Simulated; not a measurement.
The system is ThPb3.

```xyz
4
Lattice="4.8550 0.0000 0.0000 0.0000 4.8550 0.0000 0.0000 0.0000 4.8550" Properties=species:S:1:pos:R:3 pbc="T T T"
Th    0.0000    0.0000    0.0000
Pb    2.4275    2.4275    0.0000
Pb    2.4275    0.0000    2.4275
Pb    0.0000    2.4275    2.4275
```

Base run:

```yaml
Program: an electronic-structure code
Functional: PBEsol
Potentials_or_basis: all-electron LAPW, scalar-relativistic
Cutoff: 149 eV (chosen from the basis error)
Basis_error_allowed: 0.002 eV/atom
k_mesh: 6 × 6 × 6
Occupations: fermi-dirac, width 0.05 eV
Spin: no spin polarisation
```

Its results: pressure -0.9 GPa.

**Question.** The run is repeated on the same cell with these changes: functional from PBEsol to LDA. What comes out?

**Answer.** Pressure -2.6 GPa.

LDA binds more tightly than PBEsol, so the same cell stands under less pressure.

Wall times with 4 atoms in the input: LDA band structure, 18 s; PBEsol band structure, 20 s. They ran on 4 threads of Intel Xeon Platinum 8375C (Ice Lake). Each time covers all that its run computed. The hosts were shared with other jobs. The program was a development build.
